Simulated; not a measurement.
EuMg2Bi2

**What was measured.** A measured cell of trigonal EuMg2Bi2 (space group P-3m1) at 173 K, from the Crystallography Open Database (2011, doi:10.1021/ic2016808), has a, c = 4.772, 7.837 Å and 30.90 Å³/atom.

The computed numbers are results of r²SCAN, scalar-relativistic (collinear spin) in a plane-wave PAW code at 500 eV, 8×8×4 k-mesh, Gaussian smearing of 0.05 eV; PAW files: the program's generated set soft_2.

```cif
data_structure
_symmetry_space_group_name_H-M 'P-3m1'
_symmetry_Int_Tables_number 164
_cell_length_a 4.7972
_cell_length_b 4.7972
_cell_length_c 7.8608
_cell_angle_alpha 90.000
_cell_angle_beta 90.000
_cell_angle_gamma 120.000
_cell_volume 156.67
loop_
_atom_site_label
_atom_site_type_symbol
_atom_site_symmetry_multiplicity
_atom_site_Wyckoff_symbol
_atom_site_fract_x
_atom_site_fract_y
_atom_site_fract_z
_atom_site_occupancy
Eu1 Eu 1 a 0.00000 0.00000 0.00000 1
Mg1 Mg 2 d 0.66667 0.33333 0.62756 1
Bi1 Bi 2 d 0.66667 0.33333 0.24956 1
```

The chain of runs began from a measured cell (COD), expanded in volume.

Magnetic state: ferromagnetic, site spin moments Eu 6.95 μB.

The cell above was scaled in volume, and shape and atoms were relaxed at each volume within its symmetry. Energies are counted from the cell above.

```csv
V (Å³/atom),ΔE (meV/atom),P (GPa),gap on the mesh (eV),largest moment (μB)
30.08,6.1,1.6,0.07,6.94
30.71,1.4,0.8,0.11,6.94
31.33,0.0,0.0,0.16,6.95
31.96,?,?,?,?
32.59,5.7,-1.4,0.17,6.96
33.53,16.3,-2.2,0.10,6.97
```

(1) Fill in the withheld row.

(2) What do the points give for the equilibrium volume, the bulk modulus and its pressure derivative (third-order Birch–Murnaghan)?

Answers:

(1) ΔE (meV/atom): 1.5, P (GPa): -0.7, gap on the mesh (eV): 0.20, largest moment (μB): 6.96.

(2) V0 = 31.31 Å³/atom, B0 = 38 GPa, B0′ = 4.2.

B0·V0 = 37.7 GPa × 31.31 Å³ = 7.37 eV/atom sets the scale: near the minimum ΔE ≈ ½ B0 V0 x², with x = V/V0 − 1, and a pressure of 0.4 GPa squeezes the volume by about 1 %. At the ends of the curve: x = −3.9 % predicts 5.7 meV/atom and the run gives 6.1; x = +7.1 % predicts 18.4 meV/atom and the run gives 16.3. The lopsidedness is anharmonic: atoms resist being pushed together more than being pulled apart.

**Comparison.** The computed cell (4.797, 7.861 Å, 31.33 Å³/atom) differs from the database's by +1.4 % in volume, about +0.5 % in length. The static lattice lacks zero-point motion and thermal expansion, roughly 0.6 to 1.5 % in volume at 173 K by Grüneisen's rule, γ·3k_BT/(B0·V0) with γ of 1 to 2.5, so this level's own overestimate is larger than the figure, nearer 2.0 to 2.9 %.

Semilocal functionals without a U place occupied f levels too high and empty ones too low, so gaps that touch them come out too small. These numbers lack spin–orbit coupling. The run wasn't fully tested for a lower electronic state. Site moments are of spin, integrated over atomic spheres. Spin–orbit coupling shifts the heavy anion's p levels by more than this gap and may close it. No antiparallel order was tried.

Timing: 6 of the runs behind this (inputs of 5 atoms) took 63 to 78 s of wall time each (median 65 s), on 4 threads of Arm Neoverse V2. Launch command: `dft run input.yaml --threads 4 --pin off --max-ram 7168MiB --backend cpu --events-out ev --progress --plain --runs-dir out`. The hosts were shared, so the times are rough. The program was a development build.
